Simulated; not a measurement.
CsBr: changes ranked by their effect on the pressure

```xyz
2
Lattice="4.2860 0.0000 0.0000 0.0000 4.2860 0.0000 0.0000 0.0000 4.2860" Properties=species:S:1:pos:R:3 pbc="T T T"
Cs    0.0000    0.0000    0.0000
Br    2.1430    2.1430    2.1430
```

Atom numbers follow the list: Cs1, Br2.

The cell is COD entry 9008788, as deposited and not checked against the literature; nothing was relaxed. It is an old determination, and later ones may differ.

Level of theory: DFT, PBE, all-electron LAPW, scalar-relativistic.

Sampling and basis: a Γ-centred 6×6×6 k mesh, Fermi–Dirac smearing of 0.03 eV, basis error target 0.25 meV/atom, no spin polarisation.

Spin–orbit coupling is off unless a change turns it on.

In this reference run the pressure is 1.1 GPa (positive in compression). Each change below is made alone, on the same k mesh, with fractional coordinates held unless an atom is moved; x, y and z are the Cartesian axes.

(1) One change shifts the pressure by +0.5 GPa. Which?
A. functional lda
B. functional r2scan
C. functional pbesol
D. equal xy, yz and zx engineering shear strains of +1.5 %
E. volume scaled by 0.975

Answers

(1) E. The others give: equal xy, yz and zx engineering shear strains of +1.5 %, 0.0 GPa; functional r2scan, -0.6 GPa; functional pbesol, -1.5 GPa; functional lda, -2.7 GPa.

Timing: 6 timed runs behind this (inputs of 2 atoms) needed 5.1 to 17 s of wall time each (median 8.1 s), on one thread of Arm Neoverse V1 or Arm Neoverse V2. Launch command: `dft run input.yaml --threads 1 --pin off --max-ram 2048MiB --backend cpu --events-out ev --progress --plain --runs-dir out`. The hosts were shared, so the times are rough. The program was a development build.
